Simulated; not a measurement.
# BaS: stiffness from a series of strains

```yaml
crystal:
  lattice:
    - [0.00000, 3.19375, 3.19375]
    - [3.19375, 0.00000, 3.19375]
    - [3.19375, 3.19375, 0.00000]
  atoms:
    - { symbol: Ba, position: [0.00000, 0.00000, 0.00000] }
    - { symbol: S, position: [0.50000, 0.50000, 0.50000] }
```

Atoms are numbered in the order listed.

The cell is COD entry 9008600, as deposited and not checked against the literature; nothing was relaxed.

Spin–orbit coupling is left out, though it moves levels of the heavy atoms by tenths of an eV or more.

Level of theory: DFT, PBE, all-electron LAPW, scalar-relativistic.

Sampling and basis: a Γ-centred 8×8×8 k mesh, Fermi–Dirac smearing of 0.02 eV, basis error target 0.25 meV/atom, no spin polarisation.

The strain is applied along the Cartesian axes of the cell as listed (the other components stay zero). Fractional coordinates are held (clamped ions).

σ is the change of stress from the unstrained cell, whose pressure is 0.83 GPa (positive in compression); in σ tension is positive, so slopes are stress–strain coefficients at that pressure.

Only quantities that a quadratic follows smoothly over the whole series are listed; rougher ones are left out.

```csv
εzz,σzz (GPa),σxx (GPa)
-0.0300,-3.61,-0.59
-0.0200,-2.25,-0.39
0.0000,0.00,0.00
0.0100,0.92,0.18
0.0200,1.73,0.36
0.0300,2.44,0.53
```

Problem. Fit the series and read off the stiffness at zero strain.

Solution. Least-squares fits y = p0 + p1 x + p2 x² to the rows give σzz (GPa): p1 = 100, p2 = -640; σxx (GPa): p1 = 18.7, p2 = -31. So C11 = 100 GPa and C12 = 19 GPa, which gives B = (C11 + 2 C12)/3 = 46 GPa.

Problem. One run, at εzz = -0.0100, is withheld. Predict its row.

Solution. The fits give -1.08, -0.19; the run gave -1.05, -0.19.

Cost: 7 timed runs behind this (inputs of 2 atoms) needed 6.3 to 20 s of wall time each (median 20 s), on one thread of Arm Neoverse V1 (where recorded). Launch command of the longest: `dft run input.yaml --threads 1 --pin off --max-ram 3072MiB --backend cpu --events-out ev --progress --plain --runs-dir out`. Some hosts were shared, and the program was a development build.
